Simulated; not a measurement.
Sensitivity of the gradients in Na3MgPCO7 to the input

Cell: an entry of the Crystallography Open Database (COD; perhaps a calculated or model structure), ions relaxed with PBE at fixed cell.

Space group P2_1/m (No. 11); a = 5.1560, b = 6.6165, c = 8.8266 Å, β = 90.31°.

| site | Wyckoff | site symmetry | x | y | z |
| --- | --- | --- | --- | --- | --- |
| Na1 | 4f | 1 | 0.7488 | 0.9943 | 0.2651 |
| Na5 | 2e | m | 0.7630 | 0.2500 | 0.9184 |
| Mg | 2e | m | 0.7822 | 0.7500 | 0.6466 |
| P | 2e | m | 0.7074 | 0.2500 | 0.5852 |
| C | 2e | m | 0.7299 | 0.7500 | 0.9369 |
| O13 | 2e | m | 0.9574 | 0.7500 | 0.8747 |
| O15 | 2e | m | 0.5267 | 0.7500 | 0.8492 |
| O17 | 2e | m | 0.7063 | 0.7500 | 0.0822 |
| O19 | 4f | 1 | 0.7793 | 0.4383 | 0.6820 |
| O23 | 2e | m | 0.8503 | 0.2500 | 0.4317 |
| O25 | 2e | m | 0.5909 | 0.7500 | 0.4462 |

One atom of each set is listed.

Reference run. All values are calculated (DFT, PBE, plane waves and PAW, scalar-relativistic, 420 eV cutoff, Γ-centred 4×3×3 k-points, Fermi–Dirac smearing 0.02 eV), not measured.

Question: The input is changed as follows: `scf.mixing.algorithm`: not typed → broyden; `scf.mixing.beta`: not typed → 0.2; `scf.mixing.ndim`: not typed → 4; `basis.ecutwfc`: not typed → 800 eV; `kpoints.mp_grid.grid`: [4, 3, 3] → [3, 2, 2]. What happens to V_zz (10²¹ V/m²) and η?

Answer: 

| site | V_zz reference | η reference | V_zz changed | η changed |
| --- | --- | --- | --- | --- |
| Na1 | -0.95 | 0.43 | -0.95 | 0.43 |
| Na5 | 1.74 | 0.77 | 1.74 | 0.77 |
| Mg | 0.58 | 0.13 | 0.58 | 0.14 |
| P | 0.29 | 0.76 | 0.29 | 0.73 |
| C | 2.52 | 0.02 | 2.54 | 0.03 |
| O13 | 11.57 | 0.83 | 11.58 | 0.83 |
| O15 | 11.75 | 0.75 | 11.76 | 0.75 |
| O17 | 11.74 | 0.94 | 11.76 | 0.94 |
| O19 | 8.59 | 0.07 | 8.61 | 0.06 |
| O23 | 8.93 | 0.09 | 8.95 | 0.09 |
| O25 | 8.69 | 0.22 | 8.71 | 0.22 |

No V_zz moves by more than 0.03. In per cent, |V_zz| changes by 0 on Na, 0 on Mg, +1 on C, 0 on O (all sites that start above 0.5). In the changed run the k-mesh is coarser than the standard one, yet the gradients stay close to the reference.

Time and hardware: of two timed runs behind this (inputs of 26 atoms), the shorter took 80 s of wall time and the longer 3.1 min, on one thread of Arm Neoverse V1. Launch command: `dft run input.yaml --threads 1 --pin off --max-ram 3072MiB --backend cpu --events-out ev --progress --plain --runs-dir out`. The hosts were shared, so the times are rough. The program was a development build.
